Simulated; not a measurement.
# TaP (I4_1md): band structure with r2SCAN

Aim: the band structure of TaP with r2SCAN.

All numbers are computed with an electronic-structure code; they aren't measurements. Logs are shortened: lines on timing, memory, paths and dates and some standing lists are left out, and cuts for length are marked.

### Step 1. The structure

It takes space group I4_1md (No. 109, tetragonal). Conventional cell: a = 3.325 Å, b = 3.325 Å, c = 11.401 Å, α = 90.00°, β = 90.00°, γ = 90.00°. Ta (site symmetry 2mm) has 6 P at 2.53 to 2.54 Å as nearest neighbours. P (site symmetry 2mm) has 6 Ta at 2.53 to 2.54 Å as nearest neighbours.

The cell is a database's computed one.

### Step 2. Band structure, r2SCAN

Contents of input.yaml:

```yaml
crystal:
  lattice:
    - [-1.6624996, 1.6624996, 5.70069652]
    - [1.6624996, -1.6624996, 5.70069652]
    - [1.6624996, 1.6624996, -5.70069652]
  atoms:
    - { symbol: Ta, position: [0.74958442, 0.74958442, 0.0] }
    - { symbol: Ta, position: [0.49958442, 0.99958442, 0.5] }
    - { symbol: P, position: [0.16641757, 0.16641757, 0.0] }
    - { symbol: P, position: [0.91641757, 0.41641757, 0.5] }
hamiltonian:
  xc: r2scan
  pseudopotentials: { kind: paw }
kpoints:
  mp_grid: { grid: [11, 11, 11] }
  band_path:
    path:
      - [[0.0, 0.0, 0.0], [-0.5, 0.5, 0.0], [-0.5, 0.5, -0.0425243085], [-0.2712621542, 0.2712621542, -0.2712621542], [0.0, 0.0, 0.0], [0.5, 0.5, -0.5], [0.2712621542, 0.7287378458, -0.7287378458], [0.0, 0.5, -0.5], [-0.25, 0.75, -0.25], [0.0425243085, 0.9574756915, -0.5], [0.5, 0.5, -0.5]]
      - [[-0.5, 0.5, 0.0], [-0.25, 0.75, -0.25]]
    npoints: 14
scf:
  occupations: { method: fermi_dirac, width: 0.05 }
  n_extra_bands: 10
output:
  forces: true
  stress: true
  eigenvalues: true
  fatbands: false
```

Potentials or basis: built-in PAW.

Started as:

```bash
dft run input.yaml --threads 2 --pin off --max-ram 5632MiB --backend cpu --events-out ev --progress --plain --runs-dir out
```

The log of the run:

```text
Warning: RAYON_NUM_THREADS=2 ignored (pool sized by the plan → 2); use --threads N
basis.fft_grid_basis auto: the FFT boxes are laid along the combinations [[1, 0, 1], [0, 1, 1], [0, 0, 1]] of the cell's own vectors, 3.325, 3.325 and 6.167 Å long. The dense box has 25×25×45 points. Along the cell's own vectors, as sized, it would have 45×45×45, 3.24 times as many. Of the 8 symmetry operations that the crystal satisfies within crystal.symmetry.tolerance (time reversal apart; of a slab, those that keep its plane) the dense box along the cell's own vectors carries 8, and the one as laid loses 6 of those. basis.fft_grid_basis: typed keeps the cell's own vectors: state it where this run's energies or levels are differenced outside the engine with another run's, or held beside a run that keeps those vectors.
scf.n_extra_bands = 10 over 18 filled bands (N_el = 36.0): the run solves 28 bands
Engine: dft, aarch64-unknown-linux-gnu
Pseudopotentials: kind: paw
Pseudopotential: Ta, paw, valence charge 13, recommended cutoff 500 eV (meta_gga), Ta.paw
Pseudopotential: P, paw, valence charge 5, recommended cutoff 500 eV (meta_gga), P.paw
Functional definition: r2SCAN
  parameter k0 = 0.174
  parameter k1 = 0.065
  parameter a1 = 4.9479
  exchange = r2scan_x(k0 = k0, k1 = k1, a1 = a1)
  correlation = r2scan_c
Crystal: 4 atoms, lattice volume = 63.025 Å³
Basis set: ecut = 500 eV, 1593 PW (Γ), FFT grids on a1+a3, a2+a3, a3, exchange–correlation on 100×100×180 points (64 copies of the dense FFT grid, shifted against one another)
Bands: 28, of which v1, the nominal top of the filled ones, is band 18 counted from 1 (17 counted from 0)
Symmetry: 8 space group operations
Space group: I41md (ITA 109), of the structure as read, at distance tolerance 4.0e-5 Å
k-points: 126 of 1331 (time reversal used)
Non-local potential: Ta, projectors of the file, l = 0: 3, l = 1: 2, l = 2: 2, l = 3: 1
Non-local potential: P, projectors of the file, l = 0: 2, l = 1: 2, l = 2: 2
PAW form: soft (Blöchl's): semilocal exchange-correlation on the pseudo side does not see the compensation charge
PAW frozen core: Ta, regenerated for the run's functional (the file was generated under x = pbe(κ = 0.804, μ = 0.2195149727645171), c = pbe(β = 0.06672455060314922))
PAW frozen core: P, regenerated for the run's functional (the file was generated under x = pbe(κ = 0.804, μ = 0.2195149727645171), c = pbe(β = 0.06672455060314922))
PAW one-centre angular grid: Ta, 590 points (default); XC on 160 Gauss nodes
PAW one-centre angular grid: P, 302 points (default); XC on 160 Gauss nodes
Initial density: superposition of atomic densities (neutral atoms: chi_scale 0, normalization atom), corrected by the library's trained network
Initial wavefunctions: pseudopotential atomic-orbital guess
Functional: x = r2scan, c = r2scan; τ floored in thin density (d = 2e-4 eV/Å³)
SCF iter   1: F=—  HF=-21410.958991 eV  |F-HF|=—  |Δ(HF+E_count)|=         —  Δρ=7.93e-3  dr2=2.03e-2  dr2_τ=5.58e-2  ethr=1.77e-3  ⟨swp⟩=6.0  Hψ=17365  notcnv=0  defer=81
preconditioner: auto → Kerker (q_TF=auto, 2.485 Å⁻¹)  [metal: Δε(μ)=0.078 eV  Ē_g=9.754 eV  σ=0.050 eV  W_gap=0.34  n_scr=12 (ndim 8)  ℏωp=20.9 eV  f_vac=0.000  D(μ)=0.45/eV (n_scr^D=2)]
SCF iter   2: F=—  HF=-21411.070684 eV  |F-HF|=—  |Δ(HF+E_count)|=   1.12e-1  Δρ=5.59e-3  dr2=1.15e-2  dr2_τ=1.05e-3  ethr=5.64e-5  ⟨swp⟩=2.1  Hψ=7374  notcnv=0  defer=299
SCF iter   3: F=—  HF=-21411.078373 eV  |F-HF|=—  |Δ(HF+E_count)|=   7.69e-3  Δρ=8.17e-4  dr2=6.48e-4  dr2_τ=1.34e-4  ethr=3.20e-5  ⟨swp⟩=2.9  Hψ=6150  notcnv=0  defer=299
SCF iter   4: F=—  HF=-21411.078480 eV  |F-HF|=—  |Δ(HF+E_count)|=   1.07e-4  Δρ=4.83e-4  dr2=1.95e-4  dr2_τ=1.10e-5  ethr=1.80e-6  ⟨swp⟩=2.4  Hψ=4343  notcnv=0  defer=299
SCF iter   5: F=—  HF=-21411.078494 eV  |F-HF|=—  |Δ(HF+E_count)|=   1.36e-5  Δρ=9.20e-5  dr2=5.76e-6  dr2_τ=3.20e-7  ethr=5.40e-7  ⟨swp⟩=2.0  Hψ=4454  notcnv=0  defer=299
SCF iter   6: F=—  HF=-21411.078500 eV  |F-HF|=—  |Δ(HF+E_count)|=   6.34e-6  Δρ=2.83e-5  dr2=5.43e-7  dr2_τ=2.26e-8  ethr=1.60e-8  ⟨swp⟩=2.0  Hψ=4493  notcnv=0  defer=299
SCF iter   7: F=-21411.078500 eV  HF=-21411.078500 eV  |F-HF|=1.77e-8  |Δ(HF+E_count)|=   2.28e-7  Δρ=9.65e-6  dr2=5.46e-8  dr2_τ=1.55e-9  ethr=2.78e-10  ⟨swp⟩=10.7  Hψ=16530  notcnv=0
SCF 1 converged in 7 iterations: F = -21411.078500 eV  dr2 = 5.46e-8
NSCF: frozen V_eff on 156 k-points
SCF converged after 7 iterations
Free energy (F): -21411.078500 eV
Harris-Foulkes:  -21411.078500 eV  (|F-HF|=1.77e-8)
Internal energy: -21411.074760 eV  (E = F + TS)
E sigma→0 (E₀):  -21411.076630 eV
Entropy (-TS):   -0.003740 eV (-0.935 meV/atom)
Fermi energy:    15.997847 eV
--- Per-component energies (eV) ---
  E_band       = -239.844769
  E_kinetic    = 882.152340
  E_local      = -1407.395278  (includes V_loc(G=0)·N_el)
  E_nonlocal   = 95.504517
  E_hartree    = 499.985010
  E_xc         = -530.275054
  E_vxc        = -580.630271  (∫ρ·V_xc dr)
  E_paw        = -17998.180267  (= ΣΔE_a)
  E_vpaw       = -257.714764  (= ΣTr[D̂ρ^β])
  E_aug_tail   = 0.000171  (compensation charges beyond the density's cutoff)
  E_vtau       = 28.267588  (kinetic-family band-sum trace: ∫τ·v_τ [+ j·A + Jᵃ·Aᵃ] dr)
  E_ewald      = -2951.171955
  E_core_change = -1.694245  (= ΣΔE_core)
  E_smearing   = -0.003740  (= −TS)
  E_closure    = 0.000000  (closes the sum)
  Σ components = -21411.078500   (vs F -21411.078500, Δ=0.00e0)
--- Forces (eV/Å), atoms counted from 1 ---
  atom   1  Ta    -0.00000000    -0.00000000     0.00732521
  atom   2  Ta     0.00000000    -0.00000000     0.00732521
  atom   3  P     -0.00000000     0.00000000    -0.00732972
  atom   4  P      0.00000000     0.00000000    -0.00732972
  max |Σ_I F_I| component: 9.03e-6 eV/Å
--- Stress (GPa, compression-positive) ---
       -0.322187       0.000000      -0.000000
        0.000000      -0.322187       0.000000
       -0.000000       0.000000      -0.299882
  P = ⅓ Tr σ = -0.3148 GPa (-3.148 kbar)
--- Band table (eV; the first three rows and the last of 126) ---
  k-point 0: bands = ["-53.9356", "-53.9181", "-19.9917", "-19.8275", "-19.8275", "-19.6843", "-19.6843", "-19.6415", "1.5807", "4.4907", "8.5922", "12.4467", "13.2813", "13.2813", "13.4025", "13.9373", "14.2283", "14.2283", "17.1109", "18.0971", "18.7670", "19.3511", "19.4929", "19.4929", "20.5661", "20.5661", "21.6287", "22.4471"]
  k-point 1: bands = ["-53.9340", "-53.9172", "-19.9820", "-19.8475", "-19.8426", "-19.7049", "-19.6996", "-19.6396", "1.8378", "4.5937", "8.7299", "12.0225", "12.9779", "13.0609", "13.0853", "13.6917", "14.4271", "14.6412", "16.6897", "17.4140", "18.8274", "19.0137", "19.8051", "20.1182", "20.5253", "21.0310", "22.4357", "23.5853"]
  k-point 2: bands = ["-53.9295", "-53.9149", "-19.9616", "-19.8989", "-19.8761", "-19.7531", "-19.7389", "-19.6425", "2.5459", "4.8074", "9.2338", "11.0428", "11.8395", "12.3249", "12.4931", "13.9209", "14.9613", "15.1335", "16.3429", "16.4676", "18.3769", "19.6246", "20.3576", "20.7183", "20.7806", "22.1043", "23.8598", "24.2870"]
  k-point 125: bands = ["-53.9264", "-53.9261", "-19.8633", "-19.8322", "-19.8188", "-19.8079", "-19.6933", "-19.6757", "2.8213", "2.8475", "11.0525", "11.1555", "12.2807", "12.6443", "12.8516", "13.3452", "14.5818", "15.1849", "17.1499", "18.0149", "18.5090", "18.9707", "19.9468", "20.0340", "20.5503", "21.5016", "22.8894", "23.5441"]
```

Wall time 40 s (2 threads of Arm Neoverse V1, shared host); peak memory 0.55 GiB.

Results:

```
Free energy            : -21411.0785 eV
Pressure               : -0.3 GPa
Largest force          : 0.007 eV/Å
Band gap on the k mesh : none (metal or under the smearing width)
```

Forces in eV/Å, atoms in the order of the input:
```
Ta   0.000  0.000  0.007
Ta   0.000  0.000  0.007
P    0.000  0.000 -0.007
P    0.000  0.000 -0.007
```

Levels at the corners of the path, in eV from the Fermi level:
```
point  band 16  band 17  band 18  band 19  band 20  band 21
    Γ    -2.06    -1.77    -1.77     1.11     2.10     2.77
    X    -3.51    -1.12    -1.12     3.65     3.65     3.85
    Y    -3.48    -1.14    -1.14     3.40     3.40     3.78
    S    -2.69    -1.96    -0.11     0.04     2.06     2.67
    Γ    -2.06    -1.77    -1.77     1.11     2.10     2.77
    Z    -3.13    -1.05    -1.05     1.57     1.57     2.95
   S1    -2.69    -1.96    -0.11     0.04     2.06     2.67
    N    -2.57    -1.82    -0.32     0.16     1.61     2.74
    P    -3.53    -1.12    -1.12     3.66     3.66     3.87
   Y1    -3.48    -1.14    -1.14     3.40     3.40     3.78
    Z    -3.13    -1.05    -1.05     1.57     1.57     2.95
    X    -3.51    -1.12    -1.12     3.65     3.65     3.85
    P    -3.53    -1.12    -1.12     3.66     3.66     3.87
```

Caveat: spin-orbit coupling is left out, which moves the levels of the heavy elements; the PAW data sets come from PBE, with cores solved anew for the run's functional, which leaves a small shift of forces and pressure.
